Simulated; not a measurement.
# ZrS: a stretch of c alone

The task here is to estimate one member of a computed series from the others.

The COD entry's cell or inner coordinates are ideal or old and differ from later refinements, so a difference from it is no clean test against experiment.

Program: an electronic-structure code. Level of theory: DFT PBEsol, scalar-relativistic, plane waves, PAW. These are calculated values, not measurements.

2 further runs of the same task are left out: 2 set aside as unsound or not needed.

### The starting structure

The structure is cubic, space group Fm-3m (No. 225). The conventional cell has a = 5.166 Å, b = 5.166 Å, c = 5.166 Å, α = 90.00°, β = 90.00°, γ = 90.00°. Around Zr (site symmetry m-3m) lie 6 S at 2.58 Å. S (site symmetry m-3m) is surrounded by 6 Zr at 2.58 Å.

As a file:

```xyz
4
Lattice="2.5831 2.5831 0.0000 -2.5831 2.5831 0.0000 0.0000 0.0000 5.1662" Properties=species:S:1:pos:R:3 pbc="T T T"
Zr    0.0000    0.0000    0.0000
Zr    0.0000    2.5831    2.5831
S     0.0000    2.5831    0.0000
S     0.0000    0.0000    2.5831
```

The unstrained cell was computed beforehand with the same settings: E(σ→0) = -10033.2073 eV for 4 atoms, gap none (metal).

Set-up of the first run:

Contents of input.yaml:

```yaml
crystal:
  lattice:
    - [2.5830753502, 2.5830753502, 0.0]
    - [-2.5830753502, 2.5830753502, 0.0]
    - [0.0, 0.0, 5.1144891935]
  atoms:
    - { symbol: Zr, position: [0.0, 0.0, 0.0] }
    - { symbol: Zr, position: [0.5, 0.5, 0.5] }
    - { symbol: S, position: [0.5, 0.5, 0.0] }
    - { symbol: S, position: [0.0, 0.0, 0.5] }
basis:
  ecutwfc: 420
kpoints:
  mp_grid: { grid: [14, 14, 10] }
hamiltonian:
  xc: pbesol
scf:
  occupations: { method: gaussian, width: 0.1 }
output:
  forces: true
  stress: true
  eigenvalues: true
  write_density: true
  write_potential: true
  elf: true
  volumetric_format: npy
```

The run is started by

```bash
$ dft run input.yaml --threads 1 --pin off --max-ram 2560MiB --backend cpu --events-out ev --progress --plain --runs-dir out
```

Among the steps run: At -1.0 %; The cell strained by +1.0 %; The cell strained by -2.0 %; Strain +2.0 %; At -3.0 %; The cell strained by +3.0 %.

One of the session's tables, all rows but one given; the rest of the session is left out.

It belongs to the step «Energy and stress against strain (a metal throughout)». Lengths are those of the vectors of the cell that was run; stresses in GPa:

| strain (%) | ΔE (meV/atom) | c (Å) |
| --- | --- | --- |
| -3.0 | 18.3 | 5.011 |
| -2.0 | 7.2 | 5.063 |
| -1.0 | 1.4 | 5.114 |
| +0.0 | 0.0 | 5.166 |
| +1.0 | ? | ? |
| +2.0 | 7.4 | 5.269 |
| +3.0 | 15.2 | 5.321 |

**Question.** Estimate the row for strain (%) = +1.0.

Worked estimate for «ΔE (meV/atom)». A straight line through the neighbours (0.0, 0.0) and (2.0, 7.4) gives 0.0 + (7.4 − 0.0) × (1.0 − 0.0) / (2.0 − 0.0) = 3.7; a parabola fitted to 4 rows on both sides gives 2.2.

**Answer.** ΔE (meV/atom): 2.2; c (Å): 5.218. In «ΔE (meV/atom)» the line misses by +1.5 and the parabola by 0.0.

ΔE is over the unstrained cell. Stress in GPa, positive in compression, on the Cartesian axes of the input. 

Wall time of the runs: PBEsol cell relaxation (2 atoms), 8.6 s; PBEsol single point (7 runs, 4 atoms), 18 to 25 s each. They ran on one thread of various Arm Neoverse and Intel Xeon processors. The times give a sense of scale, and aren't a controlled comparison. The hosts were shared with other jobs. The program was a development build.
